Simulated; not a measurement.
## Two states of Gd₂Br₃

```xyz
10
Lattice="8.2610 2.0041 0.0000 8.2610 -2.0041 0.0000 5.2907 0.0000 -9.4395" Properties=species:S:1:pos:R:3 pbc="T T T"
Br   19.6025    0.0000   -6.9022
Br    2.2103    0.0000   -2.5374
Br   13.3648    0.0000   -1.1205
Br    8.4479    0.0000   -8.3191
Gd   11.9314    0.0000   -8.9893
Gd    9.8814    0.0000   -0.4503
Gd    5.9805    0.0000   -6.7408
Gd   15.8323    0.0000   -2.6988
Br   13.4788    0.0000   -4.6018
Br    8.3339    0.0000   -4.8378
```

Level: PBE; 420 eV; 5×5×2 Γ-centred mesh; fermi-dirac occupations (width 0.1 eV); the program, fixed geometry.

State A: Gd5 up, Gd6 up, Gd7 up, Gd8 up (collinear spin). State B: Gd5 up, Gd6 down, Gd7 up, Gd8 down (collinear spin).

**Question.** Compare the two self-consistent states.

**Answer.** State B is lower by 1.5 meV an atom at zero smearing; in free energy at this smearing B lies -0.8 meV an atom from A. So small a gap isn't resolved on this mesh where a state is a metal.

| state | free energy (meV/atom) | largest moment in a small sphere (μB) | net moment (μB/cell) | gap on mesh (eV) | pressure (GPa) | largest force (eV/Å) |
| --- | --- | --- | --- | --- | --- | --- |
| A | 0.8 | 6.87 | 28.01 | 0.23 | 0.9 | 0.39 |
| B | 0.0 | 6.93 | 0.00 | 0.34 | 0.8 | 0.42 |

Origin: a database entry at a rescaled volume. Caveats: f shells without a U or exact exchange are poorly placed; semilocal functionals often miss the gap of such magnets; the k mesh is coarse if the cell is a metal; the gap is not wide against the smearing.

Run times: of two timed runs behind this (inputs of 10 atoms), the shorter took 74 s of wall time and the longer 5.4 min, on 2 threads of Arm Neoverse V1. Launch command: `dft run input.yaml --threads 2 --pin off --max-ram 5120MiB --backend cpu --events-out ev --progress --plain --runs-dir out`. The hosts were shared with other jobs. The program was a development build.
